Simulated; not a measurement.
Notes on YBi$_{2}$IO$_{4}$

```
CELL_PARAMETERS angstrom
3.90834 0.00000 0.00000
0.00000 3.90834 0.00000
0.00000 0.00000 9.57808
ATOMIC_POSITIONS crystal
Bi 0.50000 0.50000 0.74140
Bi 0.50000 0.50000 0.25860
Y 0.00000 0.00000 0.00000
I 0.00000 0.00000 0.50000
O 0.50000 0.00000 0.85800
O 0.00000 0.50000 0.85800
O 0.50000 0.00000 0.14200
O 0.00000 0.50000 0.14200
```

The numbers come from plane-wave PAW DFT: r2SCAN, no spin polarisation, 500 eV, 7×7×3 Γ-centred k points, cold occupations (width 0.0236 eV). Nothing was relaxed.

**Electronic structure.** The gap is 1.96 eV, indirect (the least direct gap found is 2.41 eV).
**Band edges.** Within 0.7 eV of the edges, the states project mainly on I p (46 %) and O p (41 %) below the gap and on Bi p (73 %) above it.
**Charges.** Bader charges in e: Y +2.29, Bi +1.81, I -0.64, O -1.32. In the mean Y gives up most and O takes most.
**Contacts.** Bi–O at 2.25 Å: least valence density 0.53 e/Å³ and ELF 0.25 there. Y–O at 2.38 Å: least valence density 0.33 e/Å³ and ELF 0.13 there. I–Bi at 3.60 Å: least valence density 0.10 e/Å³ and ELF 0.12 there, a closed-shell (ionic or weak) contact. Both are smooth PAW fields, read partly inside the augmentation spheres.
**Forces.** The largest is on Bi1 (and as large on other atoms): 0.54 eV/Å, components (0.00, 0.00, 0.54). It makes 60° with the line to a nearest neighbour, O5 at 2.25 Å.
**Stress.** The pressure is -0.1 GPa (compression positive), so with the atoms held at these fractions the cell is close to zero pressure.

Origin: a database entry at a rescaled volume. Caveats: no spin-orbit coupling, which can shift this gap by tenths of an eV.

The run behind this (8 atoms in its input) needed 96 s of wall time on one thread (processor not recorded). The program was a development build.
